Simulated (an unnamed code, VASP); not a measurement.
**Two plane-wave programs on YH3O3**

The input INCAR:

```
PREC     = Accurate       # precision mode
ENCUT    = 520            # plane-wave cutoff, eV
EDIFF    = 1E-8           # SCF threshold, eV
ISMEAR   = -1             # smearing method
SIGMA    = 0.02           # smearing width, eV
LREAL    = False          # projectors in reciprocal space
LASPH    = True           # aspherical terms in the spheres
NELM     = 100            # most SCF steps
ALGO     = Normal         # electronic algorithm
ISIF     = 2              # what is computed and relaxed
LWAVE    = False          # write WAVECAR
LCHARG   = False          # write CHGCAR
GGA      = PE             # functional
LEFG     = True         
NBANDS   = 45             # bands
```

The input KPOINTS:

```
regular mesh
0
Gamma
  5 5 7
```

POSCAR

```
YH3O3
1.0
    6.2610021421      0.0000000000      0.0000000000
   -3.1305010710      5.4221869082      0.0000000000
    0.0000000000      0.0000000000      3.5440000000
Y H O
2 6 6
Direct
    0.3333333333      0.6666666667      0.2500000000
    0.6666666667      0.3333333333      0.7500000000
    0.2800000000      0.1700000000      0.2500000000
    0.1100000000      0.2800000000      0.7500000000
    0.8300000000      0.1100000000      0.2500000000
    0.7200000000      0.8300000000      0.7500000000
    0.8900000000      0.7200000000      0.2500000000
    0.1700000000      0.8900000000      0.7500000000
    0.3958000000      0.3116000000      0.2500000000
    0.0842000000      0.3958000000      0.7500000000
    0.6884000000      0.0842000000      0.2500000000
    0.6042000000      0.6884000000      0.7500000000
    0.9158000000      0.6042000000      0.2500000000
    0.3116000000      0.9158000000      0.7500000000
```

Input for the unnamed code:

```yaml
crystal:
  lattice:
    - [6.2610021421, 0.0, 0.0]
    - [-3.130501071, 5.4221869082, 0.0]
    - [0.0, 0.0, 3.544]
  atoms:
    - { symbol: "Y", position: [0.3333333333, 0.6666666667, 0.25] }
    - { symbol: "Y", position: [0.6666666667, 0.3333333333, 0.75] }
    - { symbol: H, position: [0.28, 0.17, 0.25] }
    - { symbol: H, position: [0.11, 0.28, 0.75] }
    - { symbol: H, position: [0.83, 0.11, 0.25] }
    - { symbol: H, position: [0.72, 0.83, 0.75] }
    - { symbol: H, position: [0.89, 0.72, 0.25] }
    - { symbol: H, position: [0.17, 0.89, 0.75] }
    - { symbol: O, position: [0.3958, 0.3116, 0.25] }
    - { symbol: O, position: [0.0842, 0.3958, 0.75] }
    - { symbol: O, position: [0.6884, 0.0842, 0.25] }
    - { symbol: O, position: [0.6042, 0.6884, 0.75] }
    - { symbol: O, position: [0.9158, 0.6042, 0.25] }
    - { symbol: O, position: [0.3116, 0.9158, 0.75] }
kpoints:
  mp_grid: { grid: [5, 5, 7] }
scf:
  occupations: { method: fermi_dirac, width: 0.02 }
hamiltonian:
  xc: pbe
  pseudopotentials: { kind: paw }
output:
  forces: true
  stress: true
  populations: true
  efg:
    quadrupole_moments_barn: { H: 0.00285783, O: -0.02558 }
    contact_densities: true
  write_density: true
  write_potential: true
  elf: true
  volumetric_format: npy
```

Alike in both runs: task electric field gradients; functional PBE; k mesh 5 × 5 × 7; occupations fermi-dirac, width 0.02 eV; no spin polarisation.

|  | VASP | unnamed code |
| --- | --- | --- |
| version | VASP 6.6.1 | unnamed code |
| potentials or method | VASP PAW PBE potentials, release 64 (Y_sv, H, O) | plane-wave PAW, scalar-relativistic |
| plane-wave cutoff (eV) | 520 | 420 |
| valence electrons in the cell | 64 | 64 |

The unnamed code gave:

```
gap on the k mesh at the Fermi level (eV)                      : 4.14
rms of the force components (eV/Å)                             : 6.678
Vzz of the field gradient on the site that differs most (V/Å²) : -34.9
```

**Question.** Estimate VASP's values.

**Answer.** gap on the k mesh at the Fermi level (eV): 4.09; rms of the force components (eV/Å): 7.308; Vzz of the field gradient on the site that differs most (V/Å²): -31.8.

Atom by atom the forces differ by 0.629 eV/Å (rms over components). The functional is the same, so the differences come from potentials, cutoffs and numerics. The unnamed code warned: «gradients_without_spin_orbit».

Caveats: an odd mesh through Γ misses points on the zone boundary, where band edges often lie; forces of over 1 eV/Å show positions far from the minimum, so gaps and moduli don't describe the material at rest. A hybrid or GW would open this gap; PBE tends to underestimate it.

Cost of the runs:

- unnamed code: 7.1 s of wall time on 1 thread of an Intel Xeon Platinum 8488C (Sapphire Rapids), started by `dft run input.yaml --threads 1 --pin off --max-ram 2560MiB --backend cpu --events-out ev --progress --plain --runs-dir out`.

Each time is that of a single run on a shared host, so it is rough. A run may also have computed things that aren't shown. The unnamed code was a development build.
